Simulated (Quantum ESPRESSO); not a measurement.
# PbSe (Fm-3m): a volume series of phonon spectra, part 4 of 7

Which modes of PbSe drive its thermal expansion?

Measurements to reproduce:
- heat capacity C_P per formula unit 50 J/mol/K near room temperature (given in “The role of ionized impurity scattering on the thermoelectric performances of rock salt AgPbmSnSe2+m”, 2016, arxiv:1604.03822)

Quantum ESPRESSO 7.5; DFT LDA, scalar-relativistic, plane waves, GBRV ultrasoft pseudopotentials.

So far. Step 3 (Finding the static equilibrium): After the last step pw.x solved the final cell once more on a basis chosen for it, which moves the energy without moving the atoms. Step 4 (Ground state at this cell): On a basis chosen for the relaxed cell the pressure is 0.01 GPa, small enough for phonons.

### Step 5. Forces on a displaced cell, k-mesh 6×6×6

One atom (for the harmonic constants) or a pair of atoms (for the cubic ones) is moved by a few hundredths of an ångström; the forces on all atoms give a column of force constants. The threshold is tight because the forces are small.

System of this step: PbSe. It takes space group Imm2 (No. 44, orthorhombic). The conventional cell has a = 8.531 Å, b = 12.064 Å, c = 8.531 Å, α = 90.00°, β = 90.00°, γ = 90.00°. Pb has 6 Se at 3.02 Å nearest. Nearest to Pb lie 6 Se at 3.02 Å. Nearest to Pb lie 6 Se at 3.02 to 3.03 Å. Nearest to Pb lie 6 Se at 3.00 to 3.02 Å. Se has 6 Pb at 3.00 to 3.03 Å nearest. Nearest to Se lie 6 Pb at 3.02 Å. Farther neighbours and most contacts between anions are not listed.

disp-00002.in reads:

```
&control
   calculation = 'scf'
   prefix = 'x'
   outdir = './tmp'
   pseudo_dir = './pseudo'
   tprnfor = .true.
   disk_io = 'none'
/
&system
   ibrav = 0
   nat = 16
   ntyp = 2
   ecutwfc = 40.0
   ecutrho = 240.0
   occupations = 'smearing'
   smearing = 'gaussian'
   degauss = 0.002
/
&electrons
   conv_thr = 1.0d-11
   mixing_beta = 0.7
   electron_maxstep = 100
/
ATOMIC_SPECIES
 Pb    207.2000  Pb.upf
 Se     78.9710  Se.upf
CELL_PARAMETERS angstrom
     0.000000000    6.032052428    6.032052428
     6.032052428    0.000000000    6.032052428
     6.032052428    6.032052428    0.000000000
ATOMIC_POSITIONS crystal
 Pb     0.000000000   0.000000000   0.000000000
 Pb     0.500000000   0.000000000   0.000000000
 Pb     0.000000000   0.500000000   0.000000000
 Pb     0.500000000   0.500000000   0.000000000
 Pb     0.000000000   0.000000000   0.500000000
 Pb     0.500000000   0.000000000   0.500000000
 Pb     0.000000000   0.500000000   0.500000000
 Pb     0.500000000   0.500000000   0.500000000
 Se     0.252344498   0.250000000   0.250000000
 Se     0.750000000   0.250000000   0.250000000
 Se     0.250000000   0.750000000   0.250000000
 Se     0.750000000   0.750000000   0.250000000
 Se     0.250000000   0.250000000   0.750000000
 Se     0.750000000   0.250000000   0.750000000
 Se     0.250000000   0.750000000   0.750000000
 Se     0.750000000   0.750000000   0.750000000
K_POINTS automatic
 6 6 6 0 0 0
```

On the command line:

```
> OMP_NUM_THREADS=1 mpirun -n 2 pw.x -nk 2 -in disp-00002.in > disp-00002.out
```

The program printed:

```text
[banner, memory and clock lines left out]
Program PWSCF v.7.5

     Message from routine setup:
     using ibrav=0 with symmetry is DISCOURAGED, use correct ibrav instead

     G-vector sticks info

     bravais-lattice index     =            0
     lattice parameter (alat)  =      16.1205  a.u.
     unit-cell volume          =    2962.2514 (a.u.)^3
     number of atoms/cell      =           16
     number of atomic types    =            2
     number of electrons       =       160.00
     number of Kohn-Sham states=           96
     kinetic-energy cutoff     =      40.0000  Ry
     charge density cutoff     =     240.0000  Ry
     scf convergence threshold =      1.0E-11
     mixing beta               =       0.7000
     number of iterations used =            8  plain     mixing
     Exchange-correlation= SLA  PZ   NOGX NOGC
                           (   1   1   0   0   0   0   0)

     celldm(1)=  16.120517  celldm(2)=   0.000000  celldm(3)=   0.000000
     celldm(4)=   0.000000  celldm(5)=   0.000000  celldm(6)=   0.000000

     crystal axes: (cart. coord. in units of alat)
               a(1) = (   0.000000   0.707107   0.707107 )
               a(2) = (   0.707107   0.000000   0.707107 )
               a(3) = (   0.707107   0.707107   0.000000 )

     reciprocal axes: (cart. coord. in units 2 pi/alat)
               b(1) = ( -0.707107  0.707107  0.707107 )
               b(2) = (  0.707107 -0.707107  0.707107 )
               b(3) = (  0.707107  0.707107 -0.707107 )

     PseudoPot. # 1 for Pb read from file:
     ./pseudo/Pb.upf
     Pseudo is Ultrasoft + core correction, Zval = 14.0
     Using radial grid of  899 points,  6 beta functions with:
                l(1) =   0
                l(2) =   0
                l(3) =   1
                l(4) =   1
                l(5) =   2
                l(6) =   2
     Q(r) pseudized with  6 coefficients,  rinner =    1.000   1.000   1.000
                                                       1.000   1.000

     PseudoPot. # 2 for Se read from file:
     ./pseudo/Se.upf
     Pseudo is Ultrasoft + core correction, Zval =  6.0
     Using radial grid of  877 points,  6 beta functions with:
                l(1) =   0
                l(2) =   0
                l(3) =   1
                l(4) =   1
                l(5) =   2
                l(6) =   2
     Q(r) pseudized with  8 coefficients,  rinner =    1.300   1.300   1.300
                                                       1.300   1.300

     atomic species   valence    mass     pseudopotential
     Pb               14.00   207.20000     Pb( 1.00)
     Se                6.00    78.97100     Se( 1.00)

      4 Sym. Ops. (no inversion) found ( 2 have fractional translation)

   Cartesian axes

     site n.     atom                  positions (alat units)
         1        Pb     tau(   1) = (   0.0000000   0.0000000   0.0000000  )
         2        Pb     tau(   2) = (   0.0000000   0.3535534   0.3535534  )
         3        Pb     tau(   3) = (   0.3535534   0.0000000   0.3535534  )
         4        Pb     tau(   4) = (   0.3535534   0.3535534   0.7071068  )
         5        Pb     tau(   5) = (   0.3535534   0.3535534   0.0000000  )
         6        Pb     tau(   6) = (   0.3535534   0.7071068   0.3535534  )
         7        Pb     tau(   7) = (   0.7071068   0.3535534   0.3535534  )
         8        Pb     tau(   8) = (   0.7071068   0.7071068   0.7071068  )
         9        Se     tau(   9) = (   0.3535534   0.3552112   0.3552112  )
        10        Se     tau(  10) = (   0.3535534   0.7071068   0.7071068  )
        11        Se     tau(  11) = (   0.7071068   0.3535534   0.7071068  )
        12        Se     tau(  12) = (   0.7071068   0.7071068   1.0606602  )
        13        Se     tau(  13) = (   0.7071068   0.7071068   0.3535534  )
        14        Se     tau(  14) = (   0.7071068   1.0606602   0.7071068  )
        15        Se     tau(  15) = (   1.0606602   0.7071068   0.7071068  )
        16        Se     tau(  16) = (   1.0606602   1.0606602   1.0606602  )

     number of k points=    46  Gaussian smearing, width (Ry)=  0.0020
                       cart. coord. in units 2pi/alat
        k(    1) = (   0.0000000   0.0000000   0.0000000), wk =   0.0092593
        k(    2) = (   0.1178511   0.1178511  -0.1178511), wk =   0.0370370
        k(    3) = (   0.2357023   0.2357023  -0.2357023), wk =   0.0370370
        k(    4) = (  -0.3535534  -0.3535534   0.3535534), wk =   0.0185185
        k(    5) = (   0.2357023   0.0000000  -0.0000000), wk =   0.0185185
        k(    6) = (   0.3535534   0.1178511  -0.1178511), wk =   0.0370370
        k(    7) = (  -0.2357023  -0.4714045   0.4714045), wk =   0.0370370
        k(    8) = (  -0.1178511  -0.3535534   0.3535534), wk =   0.0370370
        k(    9) = (   0.0000000  -0.2357023   0.2357023), wk =   0.0185185
        k(   10) = (   0.4714045   0.0000000  -0.0000000), wk =   0.0185185
        k(   11) = (  -0.1178511  -0.5892557   0.5892557), wk =   0.0370370
        k(   12) = (  -0.0000000  -0.4714045   0.4714045), wk =   0.0185185
        k(   13) = (  -0.7071068   0.0000000   0.0000000), wk =   0.0092593
        k(   14) = (  -0.2357023  -0.4714045   0.7071068), wk =   0.0740741
        k(   15) = (  -0.1178511  -0.3535534   0.5892557), wk =   0.0740741
        k(   16) = (  -0.7071068   0.2357023   0.0000000), wk =   0.0370370
[...]
k(   39) = (  -0.4714045  -0.2357023  -0.7071068), wk =   0.0740741
        k(   40) = (   0.7071068   0.4714045  -0.2357023), wk =   0.0370370
        k(   41) = (  -0.7071068   0.4714045   0.2357023), wk =   0.0370370
        k(   42) = (  -0.3535534  -0.1178511  -0.5892557), wk =   0.0370370
        k(   43) = (   0.3535534   0.1178511  -0.5892557), wk =   0.0370370
        k(   44) = (  -0.5892557   0.3535534   0.1178511), wk =   0.0740741
        k(   45) = (   0.2357023  -0.7071068   0.0000000), wk =   0.0370370
        k(   46) = (  -0.0000000  -0.2357023  -0.7071068), wk =   0.0370370

     Dense  grid:   186029 G-vectors     FFT dimensions: (  80,  80,  80)

     Smooth grid:   101333 G-vectors     FFT dimensions: (  72,  72,  72)

     Check: negative core charge=   -0.000003

     Initial potential from superposition of free atoms

     starting charge     159.9852, renormalised to     160.0000

     negative rho (up, down):  1.340E-01 0.000E+00
     Starting wfcs are  104 randomized atomic wfcs

     per-process dynamical memory:   598.9 Mb

     Self-consistent Calculation

     iteration #  1     ecut=    40.00 Ry     beta= 0.70
[...]
End of self-consistent calculation

          k = 0.0000 0.0000 0.0000 ( 12627 PWs)   bands (ev):

    -8.4413  -8.4413  -8.4413  -8.3030  -8.3030  -8.3030  -8.3029  -8.3029
    -8.3028  -8.3028  -8.3028  -8.2927  -8.2926  -8.2926  -8.2726  -8.2726
    -8.2707  -8.2704  -8.2698  -8.2675  -8.2673  -8.2668  -8.2665  -8.2495
    -8.2495  -8.2494  -8.2302  -8.2301  -8.2300  -8.2299  -8.2299  -8.2298
    -8.2298  -8.2297  -8.2149  -8.2147  -8.2146  -8.2145  -8.2145  -8.2143
    -5.4794  -4.2973  -4.2971  -4.2971  -4.2970  -3.8497  -3.8495  -3.8495
    -0.6212  -0.6211  -0.6211  -0.6209   0.9464   0.9465   0.9466   2.1606
     3.1574   3.1574   3.1574   5.0235   5.0236   5.0236   5.0237   5.0237
     5.0238   6.4783   6.4784   6.4784   6.9400   6.9400   6.9400   6.9401
     6.9401   6.9402   6.9402   6.9402   8.5523   8.5526   8.5554   8.5554
     8.5893   8.5894   8.5920   8.5924  10.0481  10.0481  10.0481  10.0481
    10.0481  10.0482  10.0483  10.0486  11.9895  11.9895  11.9895  13.2283

          k = 0.1179 0.1179-0.1179 ( 12633 PWs)   bands (ev):

    -8.4319  -8.4318  -8.4318  -8.3110  -8.3109  -8.3108  -8.3008  -8.3008
    -8.2991  -8.2990  -8.2990  -8.2899  -8.2898  -8.2897  -8.2744  -8.2744
    -8.2697  -8.2685  -8.2679  -8.2675  -8.2657  -8.2651  -8.2647  -8.2524
    -8.2524  -8.2523  -8.2343  -8.2341  -8.2341  -8.2327  -8.2326  -8.2293
[...]
k = 0.2357 0.2357-0.2357 ( 12680 PWs)   bands (ev):

[...]
k =-0.3536-0.3536 0.3536 ( 12662 PWs)   bands (ev):

[...]
k = 0.2357 0.0000-0.0000 ( 12659 PWs)   bands (ev):

[...]
k = 0.3536 0.1179-0.1179 ( 12658 PWs)   bands (ev):

[...]
k =-0.2357-0.4714 0.4714 ( 12657 PWs)   bands (ev):

[...]
k =-0.1179-0.3536 0.3536 ( 12670 PWs)   bands (ev):

[...]
k = 0.0000-0.2357 0.2357 ( 12642 PWs)   bands (ev):

[...]
k = 0.4714 0.0000-0.0000 ( 12623 PWs)   bands (ev):

[...]
k =-0.1179-0.5893 0.5893 ( 12649 PWs)   bands (ev):

[...]
k =-0.0000-0.4714 0.4714 ( 12678 PWs)   bands (ev):

[...]
k =-0.7071 0.0000 0.0000 ( 12686 PWs)   bands (ev):

[...]
k =-0.2357-0.4714 0.7071 ( 12648 PWs)   bands (ev):

[...]
k =-0.1179-0.3536 0.5893 ( 12652 PWs)   bands (ev):

[...]
k =-0.7071 0.2357 0.0000 ( 12650 PWs)   bands (ev):

[...]
k = 0.1179 0.1179 0.1179 ( 12633 PWs)   bands (ev):

[...]
k = 0.2357 0.2357 0.2357 ( 12680 PWs)   bands (ev):

[...]
k =-0.3536-0.3536-0.3536 ( 12662 PWs)   bands (ev):

[...]
k = 0.0000 0.2357-0.0000 ( 12659 PWs)   bands (ev):

[...]
k = 0.1179 0.3536 0.1179 ( 12658 PWs)   bands (ev):

[...]
k =-0.1179-0.3536 0.1179 ( 12658 PWs)   bands (ev):

[...]
k =-0.3536-0.1179-0.1179 ( 12658 PWs)   bands (ev):

[...]
k =-0.4714-0.2357-0.4714 ( 12657 PWs)   bands (ev):

[...]
k = 0.4714 0.2357-0.4714 ( 12657 PWs)   bands (ev):

[...]
k = 0.2357 0.4714 0.4714 ( 12657 PWs)   bands (ev):

[...]
k =-0.3536-0.1179-0.3536 ( 12670 PWs)   bands (ev):

[...]
k = 0.3536 0.1179-0.3536 ( 12670 PWs)   bands (ev):

[...]
k = 0.1179 0.3536 0.3536 ( 12670 PWs)   bands (ev):

[...]
k =-0.2357 0.0000-0.2357 ( 12642 PWs)   bands (ev):

[...]
k =-0.0000 0.2357 0.2357 ( 12642 PWs)   bands (ev):

[...]
k = 0.0000 0.4714-0.0000 ( 12623 PWs)   bands (ev):

[...]
k =-0.5893-0.1179-0.5893 ( 12649 PWs)   bands (ev):

[...]
k = 0.5893 0.1179-0.5893 ( 12649 PWs)   bands (ev):

[...]
k = 0.1179 0.5893 0.5893 ( 12649 PWs)   bands (ev):

[...]
k =-0.4714 0.0000-0.4714 ( 12678 PWs)   bands (ev):

[...]
k = 0.0000 0.4714 0.4714 ( 12678 PWs)   bands (ev):

[...]
k = 0.0000-0.7071 0.0000 ( 12686 PWs)   bands (ev):

[...]
k =-0.4714-0.2357-0.7071 ( 12648 PWs)   bands (ev):

[...]
k = 0.7071 0.4714-0.2357 ( 12648 PWs)   bands (ev):

[...]
k =-0.7071 0.4714 0.2357 ( 12648 PWs)   bands (ev):

[...]
k =-0.3536-0.1179-0.5893 ( 12652 PWs)   bands (ev):

[...]
k = 0.3536 0.1179-0.5893 ( 12652 PWs)   bands (ev):

[...]
k =-0.5893 0.3536 0.1179 ( 12652 PWs)   bands (ev):

[...]
k = 0.2357-0.7071 0.0000 ( 12650 PWs)   bands (ev):

[...]
k =-0.0000-0.2357-0.7071 ( 12650 PWs)   bands (ev):

[...]
-8.2409  -8.2405  -8.2404  -8.2402  -8.2299  -8.2293  -8.2189  -8.2188
    -4.7540  -4.7478  -4.5897  -4.5896  -4.0856  -4.0856  -3.8912  -3.8904
    -0.0637  -0.0635   0.0966   0.0976   0.3351   0.3351   0.7528   0.7614
     4.0501   4.0551   4.3208   4.3209   4.4716   4.4769   5.1729   5.1729
     5.5463   5.5511   5.6985   5.6986   6.0653   6.0694   6.6184   6.6184
     6.9158   6.9269   7.5559   7.5561   7.6208   7.6209   7.6553   7.6568
     9.9457   9.9460   9.9896   9.9900  10.1472  10.1504  10.6431  10.6588
    10.9907  10.9908  11.7976  11.7978  12.3625  12.3674  12.6874  12.6955

     the Fermi energy is     8.5724 ev

!    total energy              =   -1658.35696123 Ry
     estimated scf accuracy    <          6.7E-12 Ry
     smearing contrib. (-TS)   =      -0.00002641 Ry
     internal energy E=F+TS    =   -1658.35693482 Ry

     The total energy is F=E-TS. E is the sum of the following terms:
     one-electron contribution =    -298.97179963 Ry
     hartree contribution      =     255.12898400 Ry
     xc contribution           =    -739.51214034 Ry
     ewald contribution        =    -875.00197886 Ry

     convergence has been achieved in  15 iterations

     negative rho (up, down):  1.315E-01 0.000E+00

     Forces acting on atoms (cartesian axes, Ry/au):

     atom    1 type  1   force =     0.00000065   -0.00007764   -0.00007764
     atom    2 type  1   force =     0.00000199   -0.00000808   -0.00000808
     atom    3 type  1   force =     0.00000000    0.00017348   -0.00000640
     atom    4 type  1   force =    -0.00000000   -0.00001026    0.00022091
     atom    5 type  1   force =    -0.00000000   -0.00000640    0.00017348
     atom    6 type  1   force =    -0.00000000    0.00022091   -0.00001026
     atom    7 type  1   force =    -0.00000199   -0.00000808   -0.00000808
     atom    8 type  1   force =    -0.00000065   -0.00007764   -0.00007764
     atom    9 type  2   force =    -0.00000000   -0.00187130   -0.00187130
     atom   10 type  2   force =    -0.00000000    0.00021975    0.00021975
     atom   11 type  2   force =     0.00013000    0.00011675    0.00008953
     atom   12 type  2   force =    -0.00013000    0.00008953    0.00011675
     atom   13 type  2   force =     0.00013000    0.00008953    0.00011675
     atom   14 type  2   force =    -0.00013000    0.00011675    0.00008953
     atom   15 type  2   force =    -0.00000000   -0.00004041   -0.00004041
     atom   16 type  2   force =    -0.00000000    0.00107311    0.00107311

     Total force =     0.003121     Total SCF correction =     0.000013
     Message from routine punch:
     Nothing written, as per user request (disk_io='none')
```

Elapsed: 27 min, on 2 MPI ranks of Arm Neoverse V2, shared host.

This step gave:

```yaml
gap_on_the_k_mesh: 0.03390 eV
```

### Step 6. Forces on a displaced cell, k-mesh 6×6×6 (run 2)

One atom (for the harmonic constants) or a pair of atoms (for the cubic ones) is moved by a few hundredths of an ångström; the forces on all atoms give a column of force constants. The threshold is tight because the forces are small.

disp-00001.in, as its differences from disp-00002.in of step 5:

```diff
@@ -31,3 +31,3 @@
 ATOMIC_POSITIONS crystal
- Pb     0.000000000   0.000000000   0.000000000
+ Pb     0.002344498   0.000000000   0.000000000
  Pb     0.500000000   0.000000000   0.000000000
@@ -39,3 +39,3 @@
  Pb     0.500000000   0.500000000   0.500000000
- Se     0.252344498   0.250000000   0.250000000
+ Se     0.250000000   0.250000000   0.250000000
  Se     0.750000000   0.250000000   0.250000000
```

On the command line:

```
> OMP_NUM_THREADS=1 mpirun -n 2 pw.x -nk 2 -in disp-00001.in > disp-00001.out
```

The program printed:

```text
[banner, memory and clock lines left out]
Program PWSCF v.7.5

     Message from routine setup:
     using ibrav=0 with symmetry is DISCOURAGED, use correct ibrav instead

     G-vector sticks info

     bravais-lattice index     =            0
     lattice parameter (alat)  =      16.1205  a.u.
     unit-cell volume          =    2962.2514 (a.u.)^3
     number of atoms/cell      =           16
     number of atomic types    =            2
[...]
atom    2 type  1   force =     0.00000000    0.00063249    0.00063249
     atom    3 type  1   force =     0.00050164    0.00002233    0.00013048
[...]
atom   15 type  2   force =     0.00000337   -0.00001045   -0.00001045
     atom   16 type  2   force =     0.00000046   -0.00007696   -0.00007696

     Total force =     0.002965     Total SCF correction =     0.000016
     Message from routine punch:
     Nothing written, as per user request (disk_io='none')
[key lines of the parts left out:]
!    total energy              =   -1658.35696709 Ry
the Fermi energy is     8.5724 ev
convergence has been achieved in  14 iterations
```

The job ended after 27 min (2 MPI ranks).

[end of part 4 of 7]

[Logs are printed without paths, hosts, clocks, repeated set-up lines and the standing remarks that a program may print on its own settings, such as how far it seeks lower states.]

[Hosts, paths, dates, database ids (printed as entryN), source tags and the programs' standing remarks are cut or masked in the printed files.]

[A step with changed settings may run another functional than the one named; its input shows which.]

[Of the runs on displaced cells, only some may be shown.]
